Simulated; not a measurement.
A first try at a formation energy from the elements of Li3ClO and its elements, using the Python package of the program (0.2.0).

The script, `li3clo_formation.py`:
```python
'''Heat of formation of Li3ClO at zero temperature, after relaxing cells and atoms.'''

from collections import Counter
import warnings

import dft as az
import numpy as np

PHASES = {
    'Li3ClO': (
        [(3.90834, 0.0, 0.0), (0.0, 3.90834, 0.0), (0.0, 0.0, 3.90834)],
        [
            ('Li', (0.0, 0.5, 0.5)),
            ('Li', (0.5, 0.0, 0.5)),
            ('Li', (0.5, 0.5, 0.0)),
            ('Cl', (0.0, 0.0, 0.0)),
            ('O', (0.5, 0.5, 0.5)),
        ],
    ),
    'Li': (
        [(-1.75465, 1.75465, 1.75465), (1.75465, -1.75465, 1.75465), (1.75465, 1.75465, -1.75465)],
        [
            ('Li', (0.0, 0.0, 0.0)),
        ],
    ),
    'Cl': (
        [(3.145, -2.25, 0.0), (3.145, 2.25, 0.0), (0.0, 0.0, 8.21)],
        [
            ('Cl', (0.87, 0.13, 0.1)),
            ('Cl', (0.63, 0.37, 0.6)),
            ('Cl', (0.13, 0.87, 0.9)),
            ('Cl', (0.37, 0.63, 0.4)),
        ],
    ),
    'O2': (
        [(9.0, 0.0, 0.0), (0.0, 9.5, 0.0), (0.0, 0.0, 10.0)],
        [
            ('O', (0.5, 0.5, 0.4385)),
            ('O', (0.5, 0.5, 0.5615)),
        ],
    ),
}


def build(vectors, sites):
    crystal = az.Crystal(lattice=az.Lattice.of(vectors))
    for symbol, position in sites:
        crystal = crystal.atom(symbol, position)
    return crystal

POLARISED = {'O2'}

GASES = {'O2'}


def run_phase(name, crystal):
    calc = (
        crystal.calculation()
        .basis(18 * az.Ha)
        .functional('lda')
        .kpoints(1, 1, 1)
        .occupations('fermi_dirac', width=0.02)
        .scf(max_iterations=90)
        .stress()
    )
    if name in POLARISED:
        calc = calc.spin('collinear')
    if name in GASES:
        return calc.kpoints(1, 1, 1).relax(force_tolerance=0.01, max_steps=30).run(threads=1)
    calc = calc.relax(force_tolerance=0.01, max_steps=30, cell=True)
    return calc.run(threads=1)


def counts(outcome):
    return Counter(site.symbol for site in outcome.lattice.sites)

def formation_energy(outcome, mu):
    n = counts(outcome)
    return (outcome.report['energy_sigma0_ev'] - sum(k * mu[element] for element, k in n.items())) / sum(n.values())


def volume_per_atom(outcome):
    return abs(np.linalg.det(outcome.lattice.cell_ang)) / len(outcome.lattice.sites)


def main() -> None:
    warnings.simplefilter('ignore', az.DeckWarning)

    phases = {name: build(*cell) for name, cell in PHASES.items()}
    phases['O2'] = phases['O2'].moments(O=1.0)

    done = {}
    for name, crystal in phases.items():
        done[name] = run_phase(name, crystal)
        print(f'{name}: {done[name].report["energy_sigma0_ev"]:.4f} eV, {len(done[name].lattice.sites)} atoms')

    # chemical potentials of the elements at zero temperature
    references = {'Li': 'Li', 'Cl': 'Cl', 'O': 'O2'}
    mu = {element: done[name].report['energy_sigma0_ev'] / len(done[name].lattice.sites) for element, name in references.items()}

    target = done['Li3ClO']
    heat = formation_energy(target, mu)
    rows = [(name, len(o.lattice.sites), volume_per_atom(o), formation_energy(o, mu)) for name, o in done.items()]
    print('     phase       atoms  V (A^3/atom)  E_form (eV/atom)')
    for row in rows:
        print(f'{str(row[0]):>10}  {row[1]:10d}  {row[2]:12.3f}  {row[3]:16.4f}')
    # no correction for the overbinding of the gas molecule is applied


if __name__ == '__main__':
    main()
```

Output of `python li3clo_formation.py`:
```text
Li3ClO: -2209.3230 eV, 5 atoms
Li: -204.1094 eV, 1 atoms
Traceback (most recent call last):
  File "li3clo_formation.py", line 111, in <module>
    main()
    ~~~~^^
  File "li3clo_formation.py", line 94, in main
    done[name] = run_phase(name, crystal)
                 ~~~~~~~~~^^^^^^^^^^^^^^^
  File "li3clo_formation.py", line 71, in run_phase
    return calc.run(threads=1)
           ~~~~~~~~^^^^^^^^^^^
  ...
dft.CellRelaxationUnmetError: variable-cell relaxation did not converge after 30 `relax_step` rows, as none of its last 2 fresh-basis SCF(s) at a relaxed cell met both thresholds with a finite energy. The last misses `relax.cell.stress_tol`: largest allowed force component 1.65e-3 eV/Å (`relax.f_tol` 1.00e-2 eV/Å), stress off the target on the free part of the cell 2.02e-1 GPa (`relax.cell.stress_tol` 5.00e-2 GPa), F+E_penalty+E_count -4177.60967649 eV. The closest is row 29, whose structure comes with this error. Larger ratio of force or stress to its threshold at each such SCF whose figures are numbers: 35.294, 4.040. The dense FFT grid had 30×30×60 points at the cell where the steps before the first such SCF started and, at each such SCF in turn, 40×40×60, 50×50×60, so 2 of them had another grid than the one listed just before. After the last such SCF `relax.max_steps` ran out. If the threshold ratios fall while the rows' cell is stable, continue in a new run from this error's structure with a larger `relax.max_steps`. Ratios that fall only as the cell collapses won't converge, and for ratios that don't fall see `relax.cell`. Where this run's directory can be resumed [...]
The last result that the run could keep is in <dir> where next_state_free_energy_ev on a file's second line is a number, the run has left its state, where lower_state_in_no_save there is true it has gone on to a lower one that no save has, where lower_state_not_kept there is true it has shown a lower one that it does not keep, where withdrawn there is true it has taken that telling back, where relaxation_convergence_pending there is true the relaxation had not been seen to end on it, where checkpoint_pending there is true a resume need not go on from it, and where ended_on there is non_converged, with further_exchange_loops ahead (goes_on_to, as later_telling there has it, where it stands), the run gives no result, that one neither; one whose goes_on_to is unconverged_end is of a structure not shown to be relaxed.
```
(Library frames cut from the traceback.)

Why does it end like this?

The fault: a single k-point is too coarse for this small cell. Mended:

```diff
--- before
+++ after
@@ -60,5 +60,5 @@
         .functional('lda')
-        .kpoints(1, 1, 1)
+        .scf(max_iterations=90)
+        .kpoints(spacing=0.33)
         .occupations('fermi_dirac', width=0.02)
-        .scf(max_iterations=90)
         .stress()
```

With that change:

Output of `python li3clo_formation.py`:
```text
Li3ClO: -2211.2949 eV, 5 atoms
Li: -201.6268 eV, 1 atoms
Cl: -4176.2394 eV, 4 atoms
O2: -1104.7247 eV, 2 atoms
     phase       atoms  V (A^3/atom)  E_form (eV/atom)
    Li3ClO           5        10.723           -1.9985
        Li           1        19.127            0.0000
        Cl           4        22.380            0.0000
        O2           2       427.500            0.0000
```

What to keep in mind:
- Absolute energies stand on the zero of these potentials, so only differences at equal settings mean something.
- Other magnetic orders than the one started from may lie lower.
- For the metals among these phases the mesh is modest: differences between phases can be off by up to 40 meV an atom.
- The program warned that this SCF threshold is loose for forces or stresses.
- The cells come from databases of deposited and of computed structures, and not all need be stable phases.
- The compound is the structure given, not necessarily its lowest; energies are at zero temperature, with no correction for gases. Magnetic phases start from parallel moments and may not end in their lowest magnetic state. A semilocal functional's error on such energies is often 0.05 to 0.1 eV an atom, and 0.1 to 0.3 eV against gases such as O2 or F2.
- The script silences the warnings on its input, which a real study should read.
- Finished in 67 s on 1 thread of Arm Neoverse V1, on a shared host, peak memory 0.73 GiB.

(Lines on the test bed's own set-up are left out of the output.)
